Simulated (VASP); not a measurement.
# BP (P6_3mc) in VASP: further runs, part 2 of 2

VASP 6.6.1. Earlier steps stand in the parts before.

**3. Relaxation of cell and atoms, PBE**

This run uses another cell than the first one, of 11.64 Å³/atom, 0.990 times its volume.

INCAR

```
SYSTEM = BP
ALGO     = Normal         ! electronic algorithm
EDIFF    = 1E-6           ! SCF threshold, eV
EDIFFG   = -0.005         ! ionic threshold
ENCUT    = 600            ! plane-wave cutoff, eV
GGA      = PE             ! functional
IBRION   = 2              ! ionic algorithm
ISIF     = 3              ! what is computed and relaxed
ISMEAR   = 0              ! smearing method
LASPH    = .True.         ! aspherical terms in the spheres
LCHARG   = .False.        ! write CHGCAR
LREAL    = .False.        ! projectors in reciprocal space
LWAVE    = .False.        ! write WAVECAR
NELM     = 100            ! most SCF steps
NSW      = 100            ! ionic steps
PREC     = Accurate       ! precision mode
SIGMA    = 0.02           ! smearing width, eV
```

KPOINTS

```
k-points
0
Gamma
  12 12 6
  0 0 0
```

POSCAR

```
BP
1.0
    3.1883156361      0.0000000000      0.0000000000
   -1.5941578181      2.7611623362      0.0000000000
    0.0000000000      0.0000000000      5.2900735300
B P
2 2
Direct
    0.6666666700      0.3333333300      0.5004073400
    0.3333333300      0.6666666700      0.0004073400
    0.6666666700      0.3333333300      0.8745926600
    0.3333333300      0.6666666700      0.3745926600
```

Potentials or basis: VASP PAW PBE potentials, release 64 (B, P).

Run with:

```
$ cat potpaw_PBE.64/B/POTCAR potpaw_PBE.64/P/POTCAR > POTCAR
$ mpirun -np 1 vasp_std > vasp.out
```

OUTCAR:

```text
SYSTEM = BP
   EDIFF = 1E-6
   EDIFFG = -0.005
   ENCUT = 600
   GGA = PE
   IBRION = 2
   ISIF = 3
   ISMEAR = 0
   LASPH = .True.
   LREAL = .False.
   NELM = 100
   NSW = 100
   PREC = Accurate

 ion  position               nearest neighbor table
   1  0.667  0.333  0.500-   4 1.96   4 1.96   4 1.96   3 1.98
   2  0.333  0.667  0.000-   3 1.96   3 1.96   3 1.96   4 1.98
   3  0.667  0.333  0.875-   2 1.96   2 1.96   2 1.96   1 1.98
   4  0.333  0.667  0.375-   1 1.96   1 1.96   1 1.96   2 1.98

  LATTYP: Found a hexagonal cell.
 ALAT       =     3.1883156361
 C/A-ratio  =     1.6592063440

  Lattice vectors:

 A1 = (   3.1883156361,   0.0000000000,   0.0000000000)
 A2 = (  -1.5941578181,   2.7611623362,   0.0000000000)
 A3 = (   0.0000000000,   0.0000000000,   5.2900735300)

Analysis of symmetry for initial positions (statically):
=====================================================================
 Subroutine PRICEL returns:
 Original cell was already a primitive cell.

 Routine SETGRP: Setting up the symmetry group for a
 hexagonal supercell.

 Subroutine GETGRP returns: Found 12 space group operations
 (whereof  6 operations were pure point group operations)
 out of a pool of 24 trial point group operations.

The static configuration has the point symmetry C_3v.
 The point group associated with its full space group is C_6v.

Analysis of symmetry for dynamics (positions and initial velocities):
[... 320 lines left out ...]

 Free energy of the ion-electron system (eV)
  ---------------------------------------------------
  ext. energy  EPLUGINS =         0.00000000
  ---------------------------------------------------
  free energy    TOTEN  =       -25.82143275 eV

  energy without entropy =      -25.82143275  energy(sigma->0) =      -25.82143275

 E-fermi :   7.8021     XC(G=0): -10.8803

 val. band max:        7.6670880878   @ k =   0.0000   0.0000   0.0000
 cond. band min:       8.7342675125   @ k =   0.3333   0.3333   0.0000
 fundamental gap:      1.0671794247
 Fermi energy:         7.8021249875

 k-point     1 :       0.0000    0.0000    0.0000
  band No.  band energies     occupation
      1      -8.0582      2.00000
      2      -4.8480      2.00000
      3      -1.6392      2.00000
      4       5.5595      2.00000
      5       5.5595      2.00000
      6       7.2406      2.00000
      7       7.6671      2.00000
      8       7.6671      2.00000
      9      10.4046      0.00000
     10      10.4046      0.00000
     11      10.8303      0.00000
     12      10.8627      0.00000
[... 331 lines left out ...]
 k-point    24 :       0.3333    0.0000    0.1667
  band No.  band energies     occupation
      1      -6.2170      2.00000
      2      -3.8068      2.00000
      3      -0.4799      2.00000
      4       1.1628      2.00000
      5       2.1407      2.00000
      6       3.8403      2.00000
      7       5.1329      2.00000
      8       5.7482      2.00000
      9       9.2673      0.00000
     10      11.1519      0.00000
     11      11.5788      0.00000
     12      12.6295      0.00000

 [... further k-points ...]

------------------------ aborting loop because EDIFF is reached ----------------------------------------

  FORCE on cell =-STRESS in cart. coord.  units (eV):
  Direction    XX          YY          ZZ          XY          YZ          ZX
  --------------------------------------------------------------------------------------
  -------------------------------------------------------------------------------------
  Total       -0.0003856     -0.0003856     -0.0127725      0.0000000      0.0000000      0.0000000
  in kB       -0.0131484     -0.0131484     -0.4355676      0.0000000      0.0000000      0.0000000
  external PRESSURE =      -0.1539548 kB  Pullay stress =       0.0000000 kB
[... 19 lines left out ...]
  FREE ENERGIE OF THE ION-ELECTRON SYSTEM (eV)
  ---------------------------------------------------
  free  energy   TOTEN  =       -25.8214327475 eV

  energy  without entropy=      -25.8214327475  energy(sigma->0) =      -25.82143275

 reached required accuracy - stopping structural energy minimisation
```

Wall time 1.8 min (1 thread of AMD EPYC 7R13 (Zen 3), shared host); peak memory 0.17 GiB.

Results:

| Property | Result |
| --- | --- |
| Free energy | -25.8214 eV |
| Relaxed volume | 11.75 Å³/atom |
| Relaxed cell | a = 3.198 Å, b = 3.198 Å, c = 5.303 Å, α = 90.00°, β = 90.00°, γ = 120.00° |
| Space group after relaxing (to 0.05 Å) | P6_3mc (No. 186) |
| Energy gained by relaxing | 0.4 meV/atom |
| Ionic steps | 5 |
| Pressure after relaxing | 0.0 GPa |
| Largest force after relaxing | 0.005 eV/Å |
| Band gap on the k mesh | 1.07 eV, indirect (least direct gap 2.74 eV) |

Forces in eV/Å, atoms in the order of the input:
```
B    0.000  0.000  0.005
B    0.000  0.000  0.005
P    0.000  0.000 -0.005
P    0.000  0.000 -0.005
```

The path:
| step | energy change (eV) | largest force (eV/Å) | pressure (GPa) | volume (Å³) |
| --- | --- | --- | --- | --- |
| 1 | 0.0000 | 0.0038 | 1.43 | 46.57 |
| 2 | -0.0008 | 0.0178 | -1.03 | 47.28 |
| 3 | -0.0018 | 0.0088 | 0.01 | 46.97 |
| 4 | -0.0018 | 0.0091 | 0.00 | 46.98 |
| 5 | -0.0018 | 0.0049 | -0.02 | 46.98 |

Final structure:
```xyz
4
Lattice="3.1983 0.0000 0.0000 -1.5992 2.7698 0.0000 0.0000 0.0000 5.3034" Properties=species:S:1:pos:R:3 pbc="T T T"
B     1.5992    0.9233    2.6536
B     0.0000    1.8466    0.0019
P     1.5992    0.9233    4.6386
P     0.0000    1.8466    1.9869
```

A k mesh can miss the band edges. PBE gaps usually lie below the measured ones, often by a third to a half.

**4. Single point, PBE**

INCAR

```
ALGO = Fast
EDIFF = 1E-7
ENCUT = 520
GGA = PE
ISIF = 2
ISMEAR = 0
LASPH = True
LCHARG = False
LREAL = False
LWAVE = False
NBANDS = 16
NELM = 100
PREC = Accurate
SIGMA = 0.05
```

KPOINTS

```
k-points
0
Gamma
  12 12 6
```

POSCAR

```
BP
1.0
    3.1997587598      0.0000000000      0.0000000000
   -1.5998793799      2.7710723720      0.0000000000
    0.0000000000      0.0000000000      5.3055677954
B P
2 2
Direct
    0.6666666667      0.3333333333      0.5003782292
    0.3333333333      0.6666666667      0.0003782292
    0.6666666667      0.3333333333      0.8746217708
    0.3333333333      0.6666666667      0.3746217708
```

Run with:

```
$ cat potpaw_PBE.64/B/POTCAR potpaw_PBE.64/P/POTCAR > POTCAR
$ mpirun -np 1 vasp_std > vasp.out
```

Run time: 55 s. Hardware: 1 thread of AMD EPYC 7R13 (Zen 3), shared host; peak memory 0.15 GiB.

The run converged. Its results:

```
Free energy            : -25.8184 eV
Pressure               : -0.2 GPa
Band gap on the k mesh : 1.07 eV, indirect (least direct gap 2.73 eV)
```

Levels at points of the mesh, in eV from the valence-band top:
```tsv
k point	band 5	band 6	band 7	band 8	band 9	band 10	band 11	band 12
(0.00, 0.00, 0.00)	-2.11	-0.43	0.00	0.00	2.73	2.73	3.16	3.20
(0.50, 0.00, 0.00)	-6.37	-4.32	-4.19	-2.06	1.19	3.77	4.47	4.71
(0.00, 0.00, 0.50)	-1.28	-1.28	-1.28	-1.28	3.65	3.65	4.14	4.14
(0.50, 0.00, 0.50)	-3.42	-3.42	-3.31	-3.31	2.17	2.17	2.71	2.71
```

**5. Summary**

```tsv
task	cell	cutoff (eV)	smearing	gap on the mesh (eV)	pressure (GPa)
single point	P6_3mc, 11.76 Å³/atom	520	gaussian 0.02 eV	1.07	-0.2
relaxation of cell and atoms	relaxed	600	gaussian 0.02 eV	1.07	0.0
single point	P6_3mc, 11.76 Å³/atom	520	gaussian 0.05 eV	1.07	-0.2
```

Alike in all rows: level PBE; potentials or basis VASP PAW PBE potentials, release 64 (B, P); no spin polarisation; k mesh 12 × 12 × 6.

Total energies depend on the potentials used, so only differences within one code and one set of settings carry meaning.
